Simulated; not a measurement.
Sr2CuO3:

```xyz
6
Lattice="-1.7425 1.9560 6.3440 1.7425 -1.9560 6.3440 1.7425 1.9560 -6.3440" Properties=species:S:1:pos:R:3 pbc="T T T"
Sr    0.0000    1.9560    4.4713
Sr    1.7425    0.0000    1.8727
Cu    0.0000    1.9560    0.0000
O     0.0000    0.0000    0.0000
O     0.0000    1.9560    1.9540
O     1.7425    0.0000    4.3900
```

Base run:

* Program: an electronic-structure code
* Functional: BLYP
* Potentials or basis: built-in PAW
* Cutoff: 420 eV (not typed: the program's choice for these potentials)
* k mesh: 10 × 10 × 10
* Occupations: fermi-dirac, width 0.05 eV
* Spin: no spin polarisation

Its results: band gap on the k mesh none (metal or under the smearing width); pressure 7.2 GPa; largest force 0.313 eV/Å.

The run is repeated on the same cell with these changes: functional from BLYP to r2SCAN; cutoff from 420 eV (not typed: the program's choice for these potentials) to 500 eV (not typed: the program's choice for these potentials). What comes out?

Band gap on the k mesh none (metal or under the smearing width); pressure 0.1 GPa; largest force 0.131 eV/Å.

Caveats: an odd number of electrons without spin polarisation forces a metal; a magnetic or distorted state may lie lower; the run has no spin polarisation; semilocal functionals often make such compounds metallic where correlation or magnetic order opens a gap, which also shifts bond lengths; the PAW data sets come from PBE, with cores solved anew for the run's functional, which leaves a small shift of forces and pressure.

Wall-clock times with 6 atoms in the input: BLYP band structure, 25 s; r2SCAN band structure, 59 s. They ran on 2 threads of Intel Xeon Platinum 8259CL (Skylake/Cascade Lake). Launch command: `dft run input.yaml --threads 2 --pin off --max-ram 5632MiB --backend cpu --events-out ev --progress --plain --runs-dir out`. This isn't a like-for-like benchmark. The hosts were shared, so the times are rough. The program was a development build.
